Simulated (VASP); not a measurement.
Runs of VASP 6.6.1 on FeI2. Symmetry: P-3m1, No. 164, trigonal system. The conventional cell has a = 4.040 Å, b = 4.040 Å, c = 6.750 Å, α = 90.00°, β = 90.00°, γ = 120.00°. Around I (site symmetry 3m) lie 3 Fe at 2.88 Å. Around Fe (site symmetry -3m) lie 6 I at 2.88 Å. 

```csv
task,level,smearing,pressure (GPa),moment (μB),largest force (eV/Å)
band structure,r2SCAN,fermi-dirac 0.05 eV,-1.2,4.00,(a)
band structure,SCAN,fermi-dirac 0.05 eV,-1.7,4.00,0.63
band structure,rSCAN,fermi-dirac 0.05 eV,-1.3,4.00,(b)
single point,PBE,gaussian 0.012 eV,-1.2,4.00,0.59
```

Alike in all rows: potentials or basis VASP PAW PBE potentials, release 64 (I, Fe); spin collinear, ferromagnetic start; cell as given; k mesh 8 × 8 × 4; cutoff (eV) 520.

Question: Estimate the missing entries.

Answer: (a) 0.60; (b) 0.61.

Caveats: the cell's inner coordinates are idealised or old, which leaves forces on the atoms; the PAW data sets were made with another functional, which shifts forces and pressure a little (some runs); this functional lacks dispersion, which binds the layers, so the pressure and a relaxed spacing across them are unreliable (some runs).

Wall times with 3 atoms in the input: PBE single point, 70 s; r2SCAN band structure, 9.7 min; SCAN band structure, 13 min; rSCAN band structure, 15 min. They ran on one MPI rank of Intel Xeon Platinum 8559C (Emerald Rapids). The times give a sense of scale, and aren't a controlled comparison. The hosts were shared, so the times are rough.
